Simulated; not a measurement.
This script for a run that restarts from a saved state of MgO, space group P-6m2 with the DFT code, driven from Python holds a mistake.

`mgo.py`
```python
"""Start a denser mesh for MgO from a saved density."""

import dft as az
import numpy as np


def main() -> None:
    vectors = np.array([
        [2.938021, 0.0, 0.0],
        [-1.46901, 2.544401, 0.0],
        [0.0, 0.0, 2.67968],
    ])
    xtal = (
        az.Lattice.of(vectors)
        .atom("Mg", [0.0, 0.0, 0.0])
        .atom("O", [1 / 3, 2 / 3, 0.5])
    )

    setup = (
        xtal.calculation()
        .pseudopotentials("paw")
        .occupations(az.OccupationsMethod.FIXED)
        .functional("lda")
        .basis(470)
    )
    coarse = setup.kpoints(*(4, 4, 4)).checkpoint(write="state").run(threads=1, pin="off").report
    warm = setup.kpoints(*(9, 9, 8)).checkpoint(read="state").run(nproc=4, threads=1, pin="off").report
    cold = setup.kpoints(*(9, 9, 8)).run(threads=1, pin="off").report
    for label, r in (("coarse", coarse), ("fine, from the saved density", warm), ("fine, fresh start", cold)):
        print(f"{label:30s} F = {r['free_energy_ev']:.5f} eV  iterations {r['n_iterations']}")


if __name__ == "__main__":
    main()
```

```console
$ python mgo.py
Traceback (most recent call last):
  File "mgo.py", line 34, in <module>
    main()
    ~~~~^^
  File "mgo.py", line 27, in main
    warm = setup.kpoints(*(9, 9, 8)).checkpoint(read="state").run(nproc=4, threads=1, pin="off").report
           ~~~~~~~~~~~~~~~~~~~~~~~~~~~~~~~~~~~~~~~~~~~~~~~~~~~~~~^^^^^^^^^^^^^^^^^^^^^^^^^^^^^^^
TypeError: Calculation.run() got an unexpected keyword argument 'nproc'
```

Why does it end like this?

The fault: run() has no such keyword. The change:

```diff
--- before
+++ after
@@ -26,3 +26,3 @@
     coarse = setup.kpoints(*(4, 4, 4)).checkpoint(write="state").run(threads=1, pin="off").report
-    warm = setup.kpoints(*(9, 9, 8)).checkpoint(read="state").run(nproc=4, threads=1, pin="off").report
+    warm = setup.kpoints(*(9, 9, 8)).checkpoint(read="state").run(threads=1, pin="off").report
     cold = setup.kpoints(*(9, 9, 8)).run(threads=1, pin="off").report
```

The mended script runs so:

Running `python mgo.py` prints:
```text
coarse                         F = -2459.30413 eV  iterations 6
fine, from the saved density   F = -2459.32733 eV  iterations 5
fine, fresh start              F = -2459.32733 eV  iterations 6
```

Caveats:
- Absolute energies stand on the zero of these potentials, so only differences at equal settings mean something. A total without «per atom» is that of the cell as typed.
- The structure comes from a database of computed cells and needn't be a stable or known phase.
- Wall time of the script: 5.6 s on 1 thread of Arm Neoverse N1 (shared host), peak memory 0.34 GiB.

(Lines on the test bed's own set-up are left out of the output.)
